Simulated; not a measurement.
# TaS$_{2}$: stiffness from a series of strains

```yaml
crystal:
  lattice:
    - [1.66881, 0.96349, 6.32841]
    - [-1.66881, 0.96349, 6.32841]
    - [0.00000, -1.92698, 6.32841]
  atoms:
    - { symbol: Ta, position: [0.16675, 0.16675, 0.16675] }
    - { symbol: S, position: [0.58181, 0.58181, 0.58181] }
    - { symbol: S, position: [0.41845, 0.41845, 0.41845] }
```

Atom numbers follow the list: Ta1, S2, S3.

The cell is the one relaxed in the Materials Project (mp-10014), not relaxed further here; entries there can be hypothetical.

Spin polarisation is left out, and whether a magnetic state lies lower isn't shown here.

Spin–orbit coupling is left out, though it moves levels of the heavy atoms by tenths of an eV or more.

These are results of DFT, LDA, all-electron LAPW, scalar-relativistic, not measurements.

Settings: a Γ-centred 13×13×13 k mesh, Fermi–Dirac smearing of 0.03 eV, basis error target 1 meV/atom, no spin polarisation.

The strain is applied along the Cartesian axes of the cell as listed (the other components stay zero). Fractional coordinates are held (clamped ions).

σ is the change of stress from the unstrained cell, whose pressure is -5.38 GPa (positive in compression); in σ tension is positive, so slopes are stress–strain coefficients at that pressure. In a metal the k mesh adds noise.

Only quantities that a quadratic follows smoothly over the whole series are listed; rougher ones are left out.

| εxx = εyy | σzz (GPa) | σxx (GPa) |
| --- | --- | --- |
| -0.0300 | -4.75 | -9.55 |
| -0.0100 | -1.41 | -2.89 |
| 0.0000 | 0.00 | 0.00 |
| 0.0100 | 1.25 | 2.62 |
| 0.0200 | 2.35 | 4.99 |
| 0.0300 | 3.32 | 7.14 |

(1) Fit the series and read off the stiffness at zero strain.

(2) One run, at εxx = εyy = -0.0200, is withheld. Predict its row.

## Answers

(1) Least-squares fits y = p0 + p1 x + p2 x² to the rows give σzz (GPa): p1 = 134, p2 = -790; σxx (GPa): p1 = 278, p2 = -1300. So C13 + C23 = 134 GPa and C11 + C12 = 278 GPa, for these axes.

(2) The fits give -3.01, -6.09; the run gave -2.98, -6.06.

Cost: 7 timed runs behind this (inputs of 3 atoms) needed 4.4 to 8.1 min of wall time each (median 4.9 min), on one thread of various Arm Neoverse processors. Launch command: `dft run input.yaml --threads 1 --pin off --max-ram 6144MiB --backend cpu --events-out ev --progress --plain --runs-dir out`. The hosts were shared, so the times are rough. The program was a development build.
